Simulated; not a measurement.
# ScTe (P6_3/mmc): notebook

The runs below take ScTe through single point, with PBE.

Program: an electronic-structure code. These are calculated values, not measurements. Logs are shortened: lines on timing, memory, paths and dates and some standing lists are left out, and cuts for length are marked.

## Step 1: The structure

The structure is hexagonal, space group P6_3/mmc (No. 194). Conventional cell: a = 4.122 Å, b = 4.122 Å, c = 6.735 Å, α = 90.00°, β = 90.00°, γ = 120.00°. Te (site symmetry -6m2) is surrounded by 6 Sc at 2.92 Å. Sc (site symmetry -3m) has 6 Te at 2.92 Å as nearest neighbours.

## Step 2: Single point, PBE, 23.29 Å³/atom (volume scaled by 0.94)

The input, input.yaml:

```yaml
crystal:
  lattice:
    - [4.0378539401, 0.0, 0.0]
    - [-2.0189269701, 3.4968840889, 0.0]
    - [0.0, 0.0, 6.5975124422]
  atoms:
    - { symbol: Te, position: [0.6666666667, 0.3333333333, 0.75] }
    - { symbol: Te, position: [0.3333333333, 0.6666666667, 0.25] }
    - { symbol: Sc, position: [0.0, 0.0, 0.5] }
    - { symbol: Sc, position: [0.0, 0.0, 0.0] }
kpoints:
  mp_grid: { grid: [8, 8, 4] }
scf:
  occupations: { method: fermi_dirac, width: 0.05 }
hamiltonian:
  xc: pbe
  pseudopotentials: { kind: all_electron, lapw: { basis_error: 0.001 } }
output:
  forces: true
  stress: true
  eigenvalues: true
```

Potentials or basis: all-electron LAPW, scalar-relativistic.

Started as:

```console
> dft run input.yaml --threads 2 --pin off --max-ram 6144MiB --backend cpu --events-out ev --progress --plain --runs-dir out
```

Output:

```text
Warning: RAYON_NUM_THREADS=2 ignored (pool sized by the plan → 2); use --threads N
LAPW: plane waves up to 7.662 Å⁻¹, error target 1.0e-3 eV per atom; small_component_spin mean_spin; Sc in spheres of 1.399 Å, 11 of its electrons in bands, Dirac shells []; Te in spheres of 1.457 Å, 24 of its electrons in bands, Dirac shells [] (how accurate: hamiltonian.pseudopotentials.lapw.basis_error, Limitations)
Engine: dft, x86_64-unknown-linux-gnu
Pseudopotentials: kind: all_electron
Pseudopotential: Te, LAPW, valence charge 24, lapw/all_electron/scalar/gaussian/Te, Koelling and Harmon's equation, gaussian nucleus
Pseudopotential: Sc, LAPW, valence charge 11, lapw/all_electron/scalar/gaussian/Sc, Koelling and Harmon's equation, gaussian nucleus
Functional definition: PBE
  parameter kappa = 0.804
  parameter beta = 0.06672455060314922
  exchange = pbe_x(kappa = kappa, mu = beta*pi^2/3)
  correlation = pbe_c(beta = beta)
Crystal: 4 atoms, lattice volume = 93.156 Å³
Basis set: ecut = 223.6718811713074 eV, 701 PW (Γ), exchange–correlation at level 2
Bands: 42, of which v1, the nominal top of the filled ones, is band 35 counted from 1 (34 counted from 0)
Symmetry: 24 space group operations
Space group: P63/mmc (ITA 194), of the structure as read, at distance tolerance 4.5e-5 Å
k-points: 30 of 256
Non-local potential: Te, projectors of the file, none
Non-local potential: Sc, projectors of the file, none
Initial density: superposition of atomic densities (chi_scale 0.1, normalization cell, long waves kept (reshape's long-wave potential 0.00 eV rms))
Initial wavefunctions: plane waves of lowest kinetic energy (no species holds an atomic orbital)
Functional: x = pbe(κ = 0.804, μ = 0.2195149727645171), c = pbe(β = 0.06672455060314922)
iter 1 solved again at ethr=6.94e-4 eV; its pass at ethr=1.00e-1 eV (dr2=4.85e-1 eV) is discarded
SCF iter   1: F=—  HF=-411364.467770 eV  |F-HF|=—  |Δ(HF+E_count)|=         —  Δρ=1.75e-2  dr2=4.89e-1  ethr=6.94e-4  ⟨swp⟩=2.5  Hψ=8683  notcnv=0
preconditioner: auto → Kerker (q_TF=auto, 2.601 Å⁻¹)  [metal: Δε(μ)=0.093 eV  Ē_g=7.036 eV  σ=0.050 eV  W_gap=0.37  n_scr=22 (ndim 8)  ℏωp=16.3 eV  f_vac=0.000  D(μ)=1.66/eV (n_scr^D=8)]
SCF iter   2: F=—  HF=-411364.376998 eV  |F-HF|=—  |Δ(HF+E_count)|=   9.08e-2  Δρ=1.25e-2  dr2=2.64e-1  ethr=6.94e-4  ⟨swp⟩=2.0  Hψ=4094  notcnv=0
SCF iter   3: F=—  HF=-411364.330367 eV  |F-HF|=—  |Δ(HF+E_count)|=   4.66e-2  Δρ=5.07e-3  dr2=5.32e-2  ethr=3.78e-4  ⟨swp⟩=2.0  Hψ=4093  notcnv=0
SCF iter   4: F=—  HF=-411364.315479 eV  |F-HF|=—  |Δ(HF+E_count)|=   1.49e-2  Δρ=2.29e-3  dr2=1.03e-2  ethr=7.60e-5  ⟨swp⟩=2.8  Hψ=4154  notcnv=0
SCF iter   5: F=—  HF=-411364.315678 eV  |F-HF|=—  |Δ(HF+E_count)|=         —  Δρ=1.03e-3  dr2=1.62e-3  ethr=1.47e-5  ⟨swp⟩=2.3  Hψ=3948  notcnv=0
the basis was enlarged: its passes take 378.0 KiB over the memory plan, 2 of 2 planned eigensolver slots
SCF iter   6: F=—  HF=-411364.315103 eV  |F-HF|=—  |Δ(HF+E_count)|=   5.74e-4  Δρ=4.81e-4  dr2=2.42e-4  ethr=2.32e-6  ⟨swp⟩=3.0  Hψ=3993  notcnv=0
SCF iter   7: F=—  HF=-411364.315290 eV  |F-HF|=—  |Δ(HF+E_count)|=   1.86e-4  Δρ=1.89e-4  dr2=4.69e-5  ethr=3.46e-7  ⟨swp⟩=3.0  Hψ=4048  notcnv=0
iter 8 solved again at ethr=1.98e-9 eV; its pass at ethr=6.70e-8 eV (dr2=1.39e-6 eV) is discarded
SCF iter   8: F=—  HF=-411364.315316 eV  |F-HF|=—  |Δ(HF+E_count)|=   2.64e-5  Δρ=3.17e-5  dr2=1.39e-6  ethr=1.98e-9  ⟨swp⟩=2.0  Hψ=6792  notcnv=0
SCF iter   9: F=—  HF=-411364.315316 eV  |F-HF|=—  |Δ(HF+E_count)|=   7.97e-9  Δρ=1.02e-5  dr2=1.80e-7  ethr=1.98e-9  ⟨swp⟩=2.1  Hψ=3930  notcnv=0
SCF iter  10: F=-411364.315316 eV  HF=-411364.315316 eV  |F-HF|=5.24e-9  |Δ(HF+E_count)|=   3.19e-8  Δρ=2.36e-6  dr2=9.77e-9  ethr=2.57e-10  ⟨swp⟩=2.8  Hψ=3973  notcnv=0
SCF 1 converged in 10 iterations: F = -411364.315316 eV  dr2 = 9.77e-9
SCF converged after 10 iterations
Free energy (F): -411364.315316 eV
Harris-Foulkes:  -411364.315316 eV  (|F-HF|=5.24e-9)
Internal energy: -411364.299014 eV  (E = F + TS)
E sigma→0 (E₀):  -411364.307165 eV
Entropy (-TS):   -0.016302 eV (-4.076 meV/atom)
Fermi energy:    14.689991 eV
--- Per-component energies (eV) ---
  E_band       = -2338.666873
  E_kinetic    = 432480.485147
  E_xc         = -11717.597692
  E_electrostatic = -832127.186469  (all electrons and nuclei)
  E_smearing   = -0.016302  (= −TS)
  E_closure    = 0.000000  (closes the sum)
  E_atoms      = -411344.459163  (free atoms, spherical and without spin; not in F)
  Σ components = -411364.315316   (vs F -411364.315316, Δ=0.00e0)
  Basis errors (estimates in eV, not in F): energy 2.8e-4 per atom: plane waves 2.4e-4 (1.3e-4 summed), levels above the bands 4.5e-24, relativity 1.2e-8, radial functions 3.9e-5, core shells 3.9e-7; eigenvalues (radial functions only) 1.4e-6; not estimated: angular momenta, meshes, grids; target (lapw.basis_error) 1.0e-3; muffin-tin radii Sc 1.399 Å, Te 1.457 Å
--- Forces (eV/Å), atoms counted from 1 ---
  atom   1  Te    -0.00000000     0.00000000     0.00000000
  atom   2  Te     0.00000000    -0.00000000     0.00000000
  atom   3  Sc    -0.00000000     0.00000000     0.00000000
  atom   4  Sc     0.00000000    -0.00000000     0.00000000
  max |Σ_I F_I| component: 2.63e-31 eV/Å
--- Stress (GPa, compression-positive) ---
        7.368004      -0.000000      -0.000000
       -0.000000       7.368004       0.000000
       -0.000000       0.000000      10.129508
  P = ⅓ Tr σ = 8.2885 GPa (82.885 kbar)
--- Band table (eV; the first three rows and the last of 30) ---
  k-point 0: bands = ["-145.6134", "-145.6134", "-95.6632", "-95.6632", "-95.6538", "-95.6538", "-95.6538", "-95.6538", "-35.4031", "-35.3837", "-23.0278", "-23.0278", "-23.0261", "-23.0261", "-23.0073", "-23.0073", "-23.0063", "-23.0059", "-23.0059", "-23.0052", "-14.1330", "-14.1330", "-14.1077", "-14.1077", "-14.1035", "-13.8734", "1.0834", "2.5417", "8.0206", "10.9854", "10.9854", "13.2145", "13.2504", "13.2504", "13.5627", "14.6559", "14.6559", "14.8326", "14.8326", "16.4943", "16.4943", "17.0384"]
  k-point 1: bands = ["-145.6134", "-145.6134", "-95.6632", "-95.6632", "-95.6538", "-95.6538", "-95.6538", "-95.6538", "-35.4003", "-35.3865", "-23.0276", "-23.0276", "-23.0264", "-23.0264", "-23.0071", "-23.0071", "-23.0061", "-23.0060", "-23.0060", "-23.0054", "-14.1293", "-14.1293", "-14.1114", "-14.1114", "-14.0705", "-13.9078", "1.2489", "2.2562", "8.6142", "11.1797", "11.1797", "11.8475", "12.5953", "12.5953", "14.3313", "14.8152", "14.8152", "15.4186", "15.4186", "16.3817", "16.4326", "16.4326"]
  k-point 2: bands = ["-145.6134", "-145.6134", "-95.6632", "-95.6632", "-95.6538", "-95.6538", "-95.6538", "-95.6538", "-35.3934", "-35.3934", "-23.0271", "-23.0271", "-23.0271", "-23.0271", "-23.0065", "-23.0065", "-23.0065", "-23.0065", "-23.0057", "-23.0057", "-14.1204", "-14.1204", "-14.1204", "-14.1204", "-13.9898", "-13.9898", "1.6982", "1.6982", "10.0646", "10.0646", "11.7439", "11.7439", "11.7439", "11.7439", "15.2320", "15.2320", "15.2320", "15.2320", "15.2795", "15.2795", "17.3983", "17.3983"]
  k-point 29: bands = ["-145.6134", "-145.6134", "-95.6632", "-95.6632", "-95.6538", "-95.6538", "-95.6538", "-95.6538", "-35.3906", "-35.3906", "-23.0287", "-23.0287", "-23.0268", "-23.0268", "-23.0045", "-23.0045", "-23.0029", "-23.0029", "-23.0029", "-23.0029", "-14.1646", "-14.1646", "-14.1492", "-14.1492", "-13.9718", "-13.9718", "2.5872", "2.5872", "8.9818", "8.9818", "9.9884", "9.9884", "11.0586", "11.0586", "14.8609", "14.8609", "15.7912", "15.7912", "16.3458", "16.3458", "16.7709", "16.7709"]
```

Run time: 22 s. Hardware: 2 threads of Intel Xeon at 2.50GHz (Skylake/Cascade Lake), shared host; peak memory 0.46 GiB.

What came out:

```yaml
Free_energy: -411364.3153 eV
Pressure: 8.3 GPa
Band_gap_on_the_k_mesh: none (metal or under the smearing width)
```

## Step 3: Single point, PBE, 23.78 Å³/atom (volume scaled by 0.96)

Changes to input.yaml since step 2:

```diff
@@ -2,5 +2,5 @@
   lattice:
-    - [4.0378539401, 0.0, 0.0]
-    - [-2.0189269701, 3.4968840889, 0.0]
-    - [0.0, 0.0, 6.5975124422]
+    - [4.0662904682, 0.0, 0.0]
+    - [-2.0331452341, 3.5215108446, 0.0]
+    - [0.0, 0.0, 6.6439753282]
   atoms:
```

Potentials or basis: all-electron LAPW, scalar-relativistic.

Started as:

```console
> dft run input.yaml --threads 2 --pin off --max-ram 6144MiB --backend cpu --events-out ev --progress --plain --runs-dir out
```

Wall time 22 s (2 threads of Intel Xeon at 2.50GHz (Skylake/Cascade Lake), shared host); peak memory 0.46 GiB.

Results (log left out):

| Item | Value |
| --- | --- |
| Free energy | -411364.4054 eV |
| Pressure | 6.3 GPa |
| Band gap on the k mesh | none (metal or under the smearing width) |

## Step 4: Single point, PBE, 24.28 Å³/atom (volume scaled by 0.98)

Changes to input.yaml since step 3:

```diff
@@ -2,5 +2,5 @@
   lattice:
-    - [4.0662904682, 0.0, 0.0]
-    - [-2.0331452341, 3.5215108446, 0.0]
-    - [0.0, 0.0, 6.6439753282]
+    - [4.0943347369, 0.0, 0.0]
+    - [-2.0471673684, 3.5457978938, 0.0]
+    - [0.0, 0.0, 6.6897972957]
   atoms:
```

Started as:

```console
> dft run input.yaml --threads 2 --pin off --max-ram 6144MiB --backend cpu --events-out ev --progress --plain --runs-dir out
```

Wall time 22 s (2 threads of Intel Xeon at 2.50GHz (Skylake/Cascade Lake), shared host); peak memory 0.46 GiB.

It converged, with:

* Free energy: -411364.4722 eV
* Pressure: 4.5 GPa
* Band gap on the k mesh: none (metal or under the smearing width)

## Step 5: Single point, PBE, 24.78 Å³/atom

Changes to input.yaml since step 4:

```diff
@@ -2,5 +2,5 @@
   lattice:
-    - [4.0943347369, 0.0, 0.0]
-    - [-2.0471673684, 3.5457978938, 0.0]
-    - [0.0, 0.0, 6.6897972957]
+    - [4.122, 0.0, 0.0]
+    - [-2.061, 3.5697567144, 0.0]
+    - [0.0, 0.0, 6.735]
   atoms:
```

Started as:

```console
> dft run input.yaml --threads 2 --pin off --max-ram 6144MiB --backend cpu --events-out ev --progress --plain --runs-dir out
```

Run time: 23 s. Hardware: 2 threads of Intel Xeon at 2.50GHz (Skylake/Cascade Lake), shared host; peak memory 0.46 GiB.

The run converged. Its results:

| Property | Result |
| --- | --- |
| Free energy | -411364.5180 eV |
| Pressure | 2.9 GPa |
| Band gap on the k mesh | none (metal or under the smearing width) |

## Step 6: Single point, PBE, 25.27 Å³/atom (volume scaled by 1.02)

Changes to input.yaml since step 5:

```diff
@@ -2,5 +2,5 @@
   lattice:
-    - [4.122, 0.0, 0.0]
-    - [-2.061, 3.5697567144, 0.0]
-    - [0.0, 0.0, 6.735]
+    - [4.1492988088, 0.0, 0.0]
+    - [-2.0746494044, 3.5933981763, 0.0]
+    - [0.0, 0.0, 6.7796039489]
   atoms:
```

Potentials or basis: all-electron LAPW, scalar-relativistic.

Started as:

```console
> dft run input.yaml --threads 2 --pin off --max-ram 6144MiB --backend cpu --events-out ev --progress --plain --runs-dir out
```

It took 21 s on 2 threads of Intel Xeon at 2.50GHz (Skylake/Cascade Lake), shared host; peak memory 0.45 GiB.

Results (log left out):

```yaml
Free_energy: -411364.5450 eV
Pressure: 1.5 GPa
Band_gap_on_the_k_mesh: none (metal or under the smearing width)
```

## Step 7: Single point, PBE, 25.77 Å³/atom (volume scaled by 1.04)

Changes to input.yaml since step 6:

```diff
@@ -2,5 +2,5 @@
   lattice:
-    - [4.1492988088, 0.0, 0.0]
-    - [-2.0746494044, 3.5933981763, 0.0]
-    - [0.0, 0.0, 6.7796039489]
+    - [4.1762430625, 0.0, 0.0]
+    - [-2.0881215313, 3.6167325845, 0.0]
+    - [0.0, 0.0, 6.8236285847]
   atoms:
```

Started as:

```console
> dft run input.yaml --threads 2 --pin off --max-ram 6144MiB --backend cpu --events-out ev --progress --plain --runs-dir out
```

Wall time 21 s (2 threads of Intel Xeon at 2.50GHz (Skylake/Cascade Lake), shared host); peak memory 0.45 GiB.

Results (log left out):

```yaml
Free_energy: -411364.5549 eV
Pressure: 0.2 GPa
Band_gap_on_the_k_mesh: none (metal or under the smearing width)
```

## Step 8: Single point, PBE, 26.26 Å³/atom (volume scaled by 1.06)

Changes to input.yaml since step 7:

```diff
@@ -2,5 +2,5 @@
   lattice:
-    - [4.1762430625, 0.0, 0.0]
-    - [-2.0881215313, 3.6167325845, 0.0]
-    - [0.0, 0.0, 6.8236285847]
+    - [4.202844054, 0.0, 0.0]
+    - [-2.101422027, 3.6397697189, 0.0]
+    - [0.0, 0.0, 6.867092359]
   atoms:
```

Started as:

```console
> dft run input.yaml --threads 2 --pin off --max-ram 6144MiB --backend cpu --events-out ev --progress --plain --runs-dir out
```

It took 18 s on 2 threads of Intel Xeon at 2.50GHz (Skylake/Cascade Lake), shared host; peak memory 0.45 GiB.

It converged, with:

```yaml
Free_energy: -411364.5494 eV
Pressure: -1.0 GPa
Band_gap_on_the_k_mesh: none (metal or under the smearing width)
```

## Step 9: The reference run

An earlier run on the cell as given: functional PBE; potentials or basis all-electron LAPW, scalar-relativistic; cutoff 213 eV (chosen from the basis error); basis error allowed 0.001 eV/atom; k mesh 8 × 8 × 4; occupations fermi-dirac, width 0.05 eV; no spin polarisation.

- Pressure: 2.9 GPa
- Band gap on the k mesh: none (metal or under the smearing width)
- Loewdin charges: Te -0.31; Sc +0.44 e
